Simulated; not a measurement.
## Structures of TaV₂: which is lowest?

Plane-wave DFT with scalar-relativistic PAW potentials, cutoff 420 eV, Γ-centred meshes chosen by cell and gap, Gaussian smearing with energies taken to zero width. Every cell was relaxed (cell and atoms) in a run of its own, within the symmetry of its start. Functional: PBE.

Relaxed structures (starts from databases or built by putting these elements on another compound's sites):
A. Fd-3m, 6 atoms in the computed cell, a = 7.133 Å; sites (symmetry × multiplicity) Ta -43m × 8, V .-3m × 16; start: database
B. I4/mmm, 3 atoms in the computed cell, a = 3.095 Å, c = 9.460 Å; sites (symmetry × multiplicity) Ta 4/mmm × 2, V 4mm × 4; start: built

Q: Rank them by energy. Could pressure change the order?

A:
```tsv
structure	group	E − E(lowest) (meV/atom)	V (Å³/atom)	gap on mesh (eV)
A	Fd-3m	0.0	15.12	0.00
B	I4/mmm	129	15.10	0.00
```

A is lowest, 129 meV/atom under B. The two lowest differ in volume by under 3 %, too little for a first-order estimate of what pressure does to that pair (other pairs aren't weighed here); with rigid cells even 3 % in favour of the higher one would need about 46 GPa. Other structures may lie lower than all of these, and vibrations aren't counted.

Spin-orbit coupling is left out, which matters for the bands of heavy elements.

Of two timed runs behind this (PBE cell relaxation; inputs of 3 to 6 atoms), the shorter took 2.1 min of wall time and the longer 3.8 min, on one thread of Arm Neoverse V1 or Intel Xeon Platinum 8488C (Sapphire Rapids). Launch command: `dft run input.yaml --threads 1 --pin off --max-ram 2560MiB --backend cpu --events-out ev --progress --plain --runs-dir out`. The hosts were shared, and the program was a development build.
